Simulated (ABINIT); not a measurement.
The system is MgTe.

```
Te Mg
1.0
     4.52000    0.00000    0.00000
    -2.26000    3.91443    0.00000
     0.00000    0.00000    7.33000
Te Mg
2 2
Direct
  0.66667 0.33333 0.88500
  0.33333 0.66667 0.38500
  0.66667 0.33333 0.50000
  0.33333 0.66667 0.00000
```

```yaml
Program: ABINIT 10.8.3 (patched build)
Task: relaxation of cell and atoms
Functional: PBEsol
Potentials_or_basis: JTH PAW PBE v2.0
Cutoff: 517 eV
k_mesh: 6 × 6 × 3
Occupations: fermi-dirac, width 0.05 eV
Spin: no spin polarisation
```

At the start: pressure 1.2 GPa; volume 32.42 Å³/atom.

**Question.** How do energy, volume and symmetry change on relaxing?

**Answer.** Over 5 steps the energy falls by 7.0 meV/atom and the volume is 33.52 Å³/atom (+3.4 %); space group P6_3mc (No. 186, to 0.05 Å).

The path:
```
step  energy change (eV)  largest force (eV/Å)  pressure (GPa)  volume (Å³)
   1              0.0000                0.2290            1.24       129.69
   2             -0.0065                0.2042            1.08       130.18
   3             -0.0277                0.0077            0.06       133.63
   4             -0.0277                0.0066            0.04       133.70
   5             -0.0280                0.0088           -0.06       134.10
```

Final structure:
```
CELL_PARAMETERS angstrom
4.58319 0.00000 0.00000
-2.29159 3.96916 0.00000
0.00000 0.00000 7.37155
ATOMIC_POSITIONS crystal
Te 0.66667 0.33333 0.88213
Te 0.33333 0.66667 0.38213
Mg 0.66667 0.33333 0.50287
Mg 0.33333 0.66667 0.00287
```

Caveat: the PAW data sets were made with another functional, which shifts forces and pressure a little.

Timing: the PBEsol cell relaxation behind this (4 atoms in its input) took 5.3 min on one thread of AMD EPYC 7R43 (Zen 3). Launch command: `abinit run.abi > log 2>&1`. The host was shared with other jobs.
